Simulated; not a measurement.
Cu3Pd:

```xyz
4
Lattice="3.6900 0.0000 0.0000 0.0000 3.6900 0.0000 0.0000 0.0000 3.6900" Properties=species:S:1:pos:R:3 pbc="T T T"
Pd    0.0000    0.0000    0.0000
Cu    1.8450    1.8450    0.0000
Cu    1.8450    0.0000    1.8450
Cu    0.0000    1.8450    1.8450
```

* Program: an electronic-structure code
* Task: relaxation of cell and atoms
* Functional: RPBE
* Potentials or basis: built-in PAW
* Cutoff: 420 eV (not typed: the program's choice for these potentials)
* k mesh: 7 × 7 × 7
* Occupations: fermi-dirac, width 0.05 eV
* Spin: no spin polarisation

At the start: volume 12.56 Å³/atom.

Question: How do energy, volume and symmetry change on relaxing?

Answer: It ends after 7 steps and the volume is 13.31 Å³/atom (+6.0 %); space group Pm-3m (No. 221, to 0.05 Å).

The path:
| step | energy change (eV) | largest force (eV/Å) | volume (Å³) |
| --- | --- | --- | --- |
| 1 | 0.0000 | 0.0000 | 50.24 |
| 2 | -0.0701 | 0.0000 | 52.32 |
| 3 | -0.0765 | 0.0000 | 53.17 |
| 4 | -0.0765 | 0.0000 | 53.28 |
| 5 | -0.0784 | 0.0000 | 53.28 |
| 6 | -0.0784 | 0.0000 | 53.25 |
| 7 | -0.0783 | 0.0000 | 53.25 |

Final structure:
```xyz
4
Lattice="3.7623 0.0000 0.0000 0.0000 3.7623 0.0000 0.0000 0.0000 3.7623" Properties=species:S:1:pos:R:3 pbc="T T T"
Pd    0.0000    0.0000    0.0000
Cu    1.8811    1.8811    0.0000
Cu    1.8811    0.0000    1.8811
Cu    0.0000    1.8811    1.8811
```

Caveat: the plane-wave basis is chosen anew once the cell has moved, so the energies of steps on either side of that aren't comparable; the PAW data sets come from PBE, with cores solved anew for the run's functional, which leaves a small shift of forces and pressure.

Cost: the RPBE cell relaxation behind this (4 atoms in its input) needed 11 s of wall time on 2 threads of Arm Neoverse V1, with a peak memory of 0.36 GiB. Launch command: `dft run input.yaml --threads 2 --pin off --max-ram 5632MiB --backend cpu --events-out ev --progress --plain --runs-dir out`. The host was shared with other jobs. The program was a development build.
